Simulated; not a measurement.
**Be2BH3O5: a ladder of calculations**

Cell of run 1: a computed structure from the Materials Project (it need not be an observed phase), taken as it stands.

Space group Cc (No. 9); a = 7.7457, b = 4.4278, c = 10.8068 Å, β = 92.03°.

| site | Wyckoff | site symmetry | x | y | z |
| --- | --- | --- | --- | --- | --- |
| Be1 | 4a | 1 | 0.6701 | 0.0011 | 0.8052 |
| Be3 | 4a | 1 | 0.3302 | 0.9996 | 0.7013 |
| B | 4a | 1 | 0.5001 | 0.5002 | 0.7510 |
| H7 | 4a | 1 | 0.5672 | 0.0006 | 0.9898 |
| H9 | 4a | 1 | 0.2665 | 0.8077 | 0.5079 |
| H10 | 4a | 1 | 0.2660 | 0.1906 | 0.5077 |
| O13 | 4a | 1 | 0.6828 | 0.0042 | 0.9554 |
| O15 | 4a | 1 | 0.1542 | 0.1540 | 0.7512 |
| O16 | 4a | 1 | 0.4995 | 0.1885 | 0.7507 |
| O17 | 4a | 1 | 0.3457 | 0.6543 | 0.7508 |
| O21 | 4a | 1 | 0.3220 | 0.9987 | 0.5467 |

One atom of each set is listed; the run and its k-mesh use a cell of 22 atoms with edges of 4.46, 4.46, 10.81 Å.

All runs are DFT with the program (plane waves and PAW, scalar-relativistic unless spin–orbit coupling is named, Γ-centred meshes, Fermi–Dirac smearing where given) in this cell.

Run 1: PBE, atoms as given; 420 eV, 6×6×3 k-points, smearing 0.02 eV.
Run 2: r2SCAN, atoms as given; 500 eV, 6×6×3 k-points, smearing 0.02 eV.
Run 3: PBE, gradients read without the response of the cores, atoms as given; 420 eV, 6×6×3 k-points, smearing 0.02 eV.

Problem. What does each run give, and what moves the gradients most?

Solution. 

```json
{"run": "1", "O13 V_zz (η)": "10.64 (0.08)", "O15 V_zz (η)": "6.18 (0.72)", "O16 V_zz (η)": "5.89 (0.80)", "O17 V_zz (η)": "6.12 (0.80)", "O21 V_zz (η)": "-10.37 (0.74)"}
{"run": "2", "O13 V_zz (η)": "11.10 (0.07)", "O15 V_zz (η)": "6.27 (0.69)", "O16 V_zz (η)": "5.96 (0.76)", "O17 V_zz (η)": "6.19 (0.77)", "O21 V_zz (η)": "-10.68 (0.75)"}
{"run": "3", "O13 V_zz (η)": "10.93 (0.08)", "O15 V_zz (η)": "6.38 (0.72)", "O16 V_zz (η)": "6.08 (0.80)", "O17 V_zz (η)": "6.31 (0.80)", "O21 V_zz (η)": "-10.65 (0.74)"}
```

V_zz in 10²¹ V/m²; 5 of the 11 sets of like atoms are followed. Against run 1, the gradient tensors on these sites move by at most 0.47 in run 2 (O13), 0.29 in run 3 (O13). Taken one at a time, the functional (r2SCAN with its higher cutoff) moves the tensors on these sites by up to 0.47 (largest principal value of the change, on O13), the response of the cores by 0.29 (O13).

In run 2 the atoms aren't at the calculated equilibrium (largest force 0.51 eV/Å).

Time and hardware: 3 timed runs behind this (inputs of 22 atoms) needed 55 s to 1.8 min of wall time each, on one thread of Arm Neoverse V2. Launch command: `dft run input.yaml --threads 1 --pin off --max-ram 2560MiB --backend cpu --events-out ev --progress --plain --runs-dir out`. The hosts were shared, and the program was a development build.
